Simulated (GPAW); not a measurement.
Crystal: In3Sb.

```xyz
4
Lattice="4.8370 0.0000 0.0000 0.0000 4.8370 0.0000 0.0000 0.0000 4.8370" Properties=species:S:1:pos:R:3 pbc="T T T"
Sb    0.0000    0.0000    0.0000
In    0.0000    2.4185    2.4185
In    2.4185    0.0000    2.4185
In    2.4185    2.4185    0.0000
```

The cell comes from a database or a generator and needn't be the stable form of this composition.

```yaml
Program: GPAW 26.7.0
Task: relaxation of cell and atoms
Functional: PBEsol
Dispersion: D3(BJ)
Potentials_or_basis: PAW data sets generated in the run's folder for this functional
Cutoff: 600 eV
Basis: pw
k_mesh: 6 × 6 × 6
Occupations: fermi-dirac, width 0.05 eV
Spin: no spin polarisation
```

At the start: pressure -5.0 GPa; volume 28.29 Å³/atom.

Task: How do energy, volume and symmetry change on relaxing?

Result: Over 5 steps the energy falls by 59.2 meV/atom and the volume is 24.92 Å³/atom (-11.9 %); space group Pm-3m (No. 221, to 0.05 Å).

The path:
| step | energy change (eV) | largest force (eV/Å) | pressure (GPa) | volume (Å³) |
| --- | --- | --- | --- | --- |
| 1 | 0.0000 | 0.0000 | -5.03 | 113.17 |
| 2 | -0.0322 | 0.0000 | -4.76 | 112.09 |
| 3 | -0.2257 | 0.0000 | 1.43 | 97.31 |
| 4 | -0.2362 | 0.0000 | -0.29 | 100.20 |
| 5 | -0.2366 | 0.0000 | -0.01 | 99.70 |

Final structure:
```yaml
crystal:
  lattice:
    - [4.63693, 0.00000, 0.00000]
    - [0.00000, 4.63693, 0.00000]
    - [0.00000, 0.00000, 4.63693]
  atoms:
    - { symbol: Sb, position: [0.00000, 0.00000, 0.00000] }
    - { symbol: In, position: [0.00000, 0.50000, 0.50000] }
    - { symbol: In, position: [0.50000, 0.00000, 0.50000] }
    - { symbol: In, position: [0.50000, 0.50000, 0.00000] }
```

Caveat: the real-space grid changes only in steps as the cell moves; pairwise dispersion overbinds metals, which lowers pressure and volume.

Time and hardware: the PBEsol+D3(BJ) cell relaxation behind this (4 atoms in its input) took 3.7 min (wall time) on one thread of Arm Neoverse V2. The host was shared with other jobs.
